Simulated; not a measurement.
## FeCO₃: do energies and stresses tell the same story?

All numbers below come from an electronic-structure code, DFT PBE+U, scalar-relativistic, plane waves, PAW.

Settings: cutoff 420 eV, Γ-centred mesh 6×6×6 on the computed 10-atom cell, Gaussian smearing of 0.02 eV; U_eff Fe 5.30 eV on the d shells (Löwdin-orthogonalised atomic orbitals); collinear spin from starting moments 3.9 3.9 0 0 0 0 0 0 0 0 μB.

Relaxed cell: R-3c, a = 4.823 Å, b = 4.823 Å, c = 15.345 Å, α = 90.00°, β = 90.00°, γ = 120.00°, 10 atoms in the primitive cell. Whether it is the stable form of this composition wasn't checked.

Energies at zero smearing and pressures from the stress tensor, at volumes with shape and atoms relaxed:
```json
{"V (Å³/atom)": "9.685", "E − E(first) (meV/atom)": "0.00", "P (GPa)": "7.05"}
{"V (Å³/atom)": "9.994", "E − E(first) (meV/atom)": "-9.81", "P (GPa)": "3.24"}
{"V (Å³/atom)": "10.303", "E − E(first) (meV/atom)": "-12.85", "P (GPa)": "0.01"}
{"V (Å³/atom)": "10.612", "E − E(first) (meV/atom)": "-10.21", "P (GPa)": "-2.72"}
{"V (Å³/atom)": "10.922", "E − E(first) (meV/atom)": "-2.68", "P (GPa)": "-5.02"}
```

Q: Check P = −dE/dV between neighbouring volumes, and get the bulk modulus from the pressures alone.

A: With 1 eV/Å³ = 160.2 GPa:
```
middle V (Å³/atom)  −ΔE/ΔV (GPa) mean P (GPa)
             9.840         5.087         5.145
            10.149         1.576         1.628
            10.458        -1.370        -1.351
            10.767        -3.905        -3.868
```

The two differ by 0.06 GPa at most. The mean of two end pressures misses the average over a step by about ΔV² P″/12, up to 0.05 GPa here; with that taken off 0.02 GPa remains. Around V = 10.303 Å³/atom, the two neighbours give B = −V ΔP/ΔV = 10.303 × 5.96 / 0.618 = 99.3 GPa, against B0 = 98.5 GPa from the Birch–Murnaghan fit of the energies.

The state reached may not be the lowest one. Moments started parallel, and an antiferromagnetic order may lie lower.

Only this magnetic start was tried.

Cost: 6 runs of about 31 core-minutes in all, on Intel Xeon Platinum 8259CL (Skylake/Cascade Lake) (shared hosts).